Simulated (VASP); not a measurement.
TiRh3:

```xyz
4
Lattice="3.8220 0.0000 0.0000 0.0000 3.8220 0.0000 0.0000 0.0000 3.8220" Properties=species:S:1:pos:R:3 pbc="T T T"
Rh    1.9110    1.9110    0.0000
Rh    1.9110    0.0000    1.9110
Rh    0.0000    1.9110    1.9110
Ti    0.0000    0.0000    0.0000
```

```yaml
Program: VASP 6.6.1
Task: single point
Functional: PBEsol
Potentials_or_basis: VASP PAW PBE potentials, release 64 (Rh_pv, Ti_sv)
Cutoff: 520 eV
k_mesh: 7 × 7 × 7
Occupations: fermi-dirac, width 0.05 eV
Spin: no spin polarisation
```

On this cell: pressure -4.3 GPa; largest force zero by symmetry; band gap on the k mesh none (metal or under the smearing width).

The same run follows on a disturbed copy (atoms moved at random, drawn with an rms of 0.05 Å):

```
Rh Ti
1.0
     3.82200    0.00000    0.00000
     0.00000    3.82200    0.00000
     0.00000    0.00000    3.82200
Rh Ti
3 1
Cartesian
  1.9154 1.8627 0.0067
  1.8975 0.0127 1.9029
  -0.0280 1.8918 1.9238
  -0.0093 -0.0105 0.0156
```

Task: What does the disturbed cell give?

Result: The energy (extrapolated to zero smearing) moves by +4.9 meV/atom; pressure -4.0 GPa; largest force 0.509 eV/Å; band gap on the k mesh none (metal or under the smearing width).

Forces on the atoms (eV/Å):
```
Rh  -0.217  0.427 -0.039
Rh  -0.039 -0.483  0.156
Rh   0.251  0.136 -0.055
Ti   0.005 -0.080 -0.062
```

Stress tensor (GPa, compression positive):
```
-4.04  0.02 -0.03
 0.02 -4.05 -0.16
-0.03 -0.16 -3.97
```

Caveats: the PAW data sets were made with another functional, which shifts forces and pressure a little.

Of two timed runs behind this (PBEsol single point; inputs of 4 atoms), the shorter needed 23 s of wall time and the longer 2.8 min, on one MPI rank of Intel Xeon Platinum 8488C (Sapphire Rapids). Launch command: `mpirun -np 1 vasp_std > vasp.out`. The hosts were shared, so the times are rough.
